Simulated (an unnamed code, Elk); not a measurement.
**What spin–orbit coupling does to the bands of ZrS**

```
Zr S
1.0
     0.00000    2.62500    2.62500
     2.62500    0.00000    2.62500
     2.62500    2.62500    0.00000
Zr S
1 1
Direct
  0.00000 0.00000 0.00000
  0.50000 0.50000 0.50000
```

Atoms are numbered in the order listed.

The cell is COD entry 9008781, as deposited and not checked against the literature; nothing was relaxed. It differs from other determinations.

Levels of theory: DFT, PBE, all-electron APW+lo, Dirac cores, scalar-relativistic bands (Elk 11.2.3 with local patches); DFT, PBE, all-electron APW+lo, Dirac cores, scalar-relativistic bands with second-variational spin-orbit coupling (Elk 11.2.3 with local patches).

The runs use a Γ-centred 9×9×9 k mesh, Fermi–Dirac smearing of 0.0136 eV, R·Kmax = 8 on the mean sphere radius, lmax = 10, no spin polarisation; Elk's stock basis has no local orbital for empty d or f shells, so empty levels can lie too high; the unnamed code's LAPW agrees with Elk's plain run of this crystal in finding no gap (where the two part, Elk's levels and gaps are left out).

Levels between -4 and 3 eV, each run counted from its own valence-band top where it has a gap, else its Fermi level. Scalar levels are listed once for both spins; with the coupling every spinor state is counted. Levels near the edges of the range can cross them.

(1) At Γ (0.000, 0.000, 0.000) the scalar-relativistic levels are -3.57 (×3), -1.32 (×3), -0.61 (×2), 1.85. What are they with spin–orbit coupling?

(2) At W (0.500, 0.250, 0.750) the scalar-relativistic levels are 0.05 (×2), 1.90, 2.38, 2.41. What are they with spin–orbit coupling?

(3) At U (0.625, 0.250, 0.625) the scalar-relativistic levels are -1.44, 1.78, 1.98, 2.52, 2.63. What are they with spin–orbit coupling?

Results:

(1) -3.66 (×2), -3.53 (×4), -1.34 (×4), -1.28 (×2), -0.61 (×4), 1.85 (×2).

(2) 0.03 (×2), 0.08 (×2), 1.90 (×2), 2.33 (×2), 2.46 (×2).

(3) -1.44 (×2), 1.78 (×2), 1.98 (×2), 2.53 (×2), 2.63 (×2).

Wall-clock times with 2 atoms in the input: unnamed code, 9.5 s, on one thread (processor not recorded). The unnamed code was a development build.
